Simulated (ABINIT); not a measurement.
Wanted: the native input for an ABINIT 10.8.3 (patched build) run.

```
Task                : band structure
Functional          : LDA-Teter
Potentials or basis : JTH PAW LDA v2.0
Cutoff              : 408 eV
k mesh              : 9 × 9 × 5
Occupations         : fermi-dirac, width 0.05 eV
Spin                : no spin polarisation
Fine-grid cutoff    : 816.342 eV
```

The system is TiSe2.

```xyz
3
Lattice="3.5360 0.0000 0.0000 -1.7680 3.0623 0.0000 0.0000 0.0000 6.0040" Properties=species:S:1:pos:R:3 pbc="T T T"
Se    1.7680    1.0208    4.4718
Se    0.0000    2.0415    1.5322
Ti    0.0000    0.0000    0.0000
```

These files were run (other wordings do the same):

run.abi

```
# Datasets: ground state, then fixed potential
ndtset 2

# Pseudopotentials
pp_dirpath "./"
pseudos "Se.LDA_PW-JTH.xml, Ti.LDA_PW-JTH.xml"

# Structure
acell 3.536 3.536 6.004 Angstrom
rprim
     1.0000000000     0.0000000000     0.0000000000
    -0.5000000000     0.8660254038     0.0000000000
     0.0000000000     0.0000000000     1.0000000000
ntypat 2
znucl 34 22
natom 3
typat 1 1 2
xred
     0.6666666667     0.3333333333     0.7448000000
     0.3333333333     0.6666666667     0.2552000000
     0.0000000000     0.0000000000     0.0000000000

# Plane-wave basis
ecut 15.0
pawecutdg 30.0

# Exchange and correlation
ixc 1

# Bands and occupations
occopt 3
tsmear 0.05 eV

# SCF cycle
nstep 100

# Output
iomode 3
prtwf 0
prteig 0
prtebands 0
enunit 1
prtden1 1
prtvha1 1
prtvclmb1 1
prtpot1 1

# Dataset 1
kptopt1 1
ngkpt1 9 9 5
nshiftk1 1
shiftk1 0.0 0.0 0.0
nband1 16
tolvrs1 1.0e-9

# Dataset 2: bands along G-M-K-G-A-L-H-A
iscf2 -2
getden2 1
nband2 20
nbdbuf2 2
tolwfr2 1.0e-12
kptopt2 -7
ndivsm2 5
prteig2 1
prtvol2 -3
kptbounds2
     0.0000000000     0.0000000000     0.0000000000
     0.5000000000     0.0000000000     0.0000000000
     0.3333333333     0.3333333333     0.0000000000
     0.0000000000     0.0000000000     0.0000000000
     0.0000000000     0.0000000000     0.5000000000
     0.5000000000     0.0000000000     0.5000000000
     0.3333333333     0.3333333333     0.5000000000
     0.0000000000     0.0000000000     0.5000000000
```

Potentials or basis: JTH PAW LDA v2.0.

Command:

```console
$ abinit run.abi > log 2>&1
```

It gave:

```yaml
Pressure: -4.6 GPa
Largest_force: 0.257 eV/Å
Band_gap_on_the_k_mesh: none (metal or under the smearing width)
Valence_electrons_inside_the_program's_atomic_spheres: Se 3.98; Ti 10.14
```

It took 61 s on 1 thread of Arm Neoverse V1, on a shared host, peak memory 0.11 GiB.
